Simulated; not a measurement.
**SiO2: reading a single point**

```
Si O
1.0
     2.45595    4.25383    0.00000
    -2.45595    4.25382    0.00000
     0.00000    0.00000    5.40331
Si O
3 6
Direct
  0.47010 0.52990 0.66670
  0.00000 0.47010 0.33337
  0.52990 0.00000 0.00003
  0.41390 0.85350 0.78560
  0.73260 0.41390 0.45227
  0.85350 0.73260 0.11893
  0.26740 0.14650 0.21440
  0.14650 0.58610 0.54773
  0.58610 0.26740 0.88107
```

Method: PBE, no spin polarisation; PAW, plane waves to 420 eV, 6×6×5 Γ-centred mesh, gaussian occupations (width 0.0119 eV), atoms fixed.

- Electronic structure: The gap is 6.01 eV, indirect (the least direct gap found is 6.32 eV). A semilocal functional usually gives too small a gap.
- Band edges: Within 0.7 eV of the edges, the states project mainly on O p (97 %) below the gap and on Si s (47 %) and O s (23 %) above it.
- Stress: The pressure is 7.7 GPa (compression positive), so with the atoms held at these fractions the cell would first expand.
- Forces: The largest is on O4 (and as large on other atoms): 0.41 eV/Å, components (-0.38, 0.03, -0.15). It makes 116° with the line to a nearest neighbour, Si1 at 1.61 Å.

Origin: a database entry at a rescaled volume.

Run time: the run behind this (9 atoms in its input) needed 2 min of wall time on one thread (processor not recorded). The program was a development build.
